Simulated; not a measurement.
Working through a conversion between chain and input file of V₂O₅, space group Pmn2_1

Computed with the program's Python interface.

Notebook, run cell by cell (the value of a cell's last expression is shown):

In [1]:
```python
import dft as az
```

In [2]:
```python
config = {
    "xc": "r2scan",
    "mesh": (2, 3, 4),
    "width_ev": 0.2,
    "tolerance": 1e-06,
}
```

In [3]:
```python
cell = (
    az.Lattice.of((11.503, 0.0, 0.0), (0.0, 4.369, 0.0), (0.0, 0.0, 3.557))
    .atom("V", (0.148, 0.097, 0.0))
    .atom("V", (0.352, 0.903, 0.5))
    .atom("V", (0.852, 0.097, 0.0))
    .atom("V", (0.648, 0.903, 0.5))
    .atom("O", (0.0, 0.08, 0.89))
    .atom("O", (0.5, 0.92, 0.39))
    .atom("O", (0.148, 0.45, 0.92))
    .atom("O", (0.352, 0.55, 0.42))
    .atom("O", (0.852, 0.45, 0.92))
    .atom("O", (0.648, 0.55, 0.42))
    .atom("O", (0.2, 0.03, 0.46))
    .atom("O", (0.3, 0.97, 0.96))
    .atom("O", (0.8, 0.03, 0.46))
    .atom("O", (0.7, 0.97, 0.96))
    .moments(V=1.5)
)
```

In [4]:
```python
base = (
    cell.calculation()
    .functional(config["xc"])
    .kpoints(*config["mesh"], shift=0.5)
    .occupations(az.OccupationsMethod.FERMI_DIRAC, width=config["width_ev"])
    .spin(az.SpinTreatment.COLLINEAR)
    .scf(tolerance=config["tolerance"], algorithm="density_mixing")
    .phonons("fd", supercell=2, temperatures=(0, 800, 100))
)
text = base.to_yaml()
print(text)
print("sections:", sorted(base.input().to_dict()))
```
```text
crystal:
  lattice:
    - [11.503, 0.0, 0.0]
    - [0.0, 4.369, 0.0]
    - [0.0, 0.0, 3.557]
  atoms:
    - { symbol: V, position: [0.148, 0.097, 0.0] }
    - { symbol: V, position: [0.352, 0.903, 0.5] }
    - { symbol: V, position: [0.852, 0.097, 0.0] }
    - { symbol: V, position: [0.648, 0.903, 0.5] }
    - { symbol: O, position: [0.0, 0.08, 0.89] }
    - { symbol: O, position: [0.5, 0.92, 0.39] }
    - { symbol: O, position: [0.148, 0.45, 0.92] }
    - { symbol: O, position: [0.352, 0.55, 0.42] }
    - { symbol: O, position: [0.852, 0.45, 0.92] }
    - { symbol: O, position: [0.648, 0.55, 0.42] }
    - { symbol: O, position: [0.2, 0.03, 0.46] }
    - { symbol: O, position: [0.3, 0.97, 0.96] }
    - { symbol: O, position: [0.8, 0.03, 0.46] }
    - { symbol: O, position: [0.7, 0.97, 0.96] }
kpoints:
  mp_grid:
    grid: [2, 3, 4]
    shift: [0.5, 0.5, 0.5]
hamiltonian:
  xc: r2scan
magnetization:
  spin_polarized: true
  per_species:
    V: 1.5
scf:
  algorithm: density_mixing
  convergence:
    dr2_threshold: 1.0e-06
  occupations:
    method: fermi_dirac
    width: 0.2
phonons:
  method: fd
  supercell: [2, 2, 2]
  temperatures:
    t_min: 0.0
    t_max: 800.0
    t_step: 100.0

sections: ['crystal', 'hamiltonian', 'kpoints', 'magnetization', 'phonons', 'scf']
```

The input is only written out: it wasn't run, and its settings aren't tested.

Timing: the run behind this (14 atoms in its input) took 0.3 s of wall time on one thread of Intel Xeon 6975P-C (Granite Rapids). The host was shared, and the program was a development build.
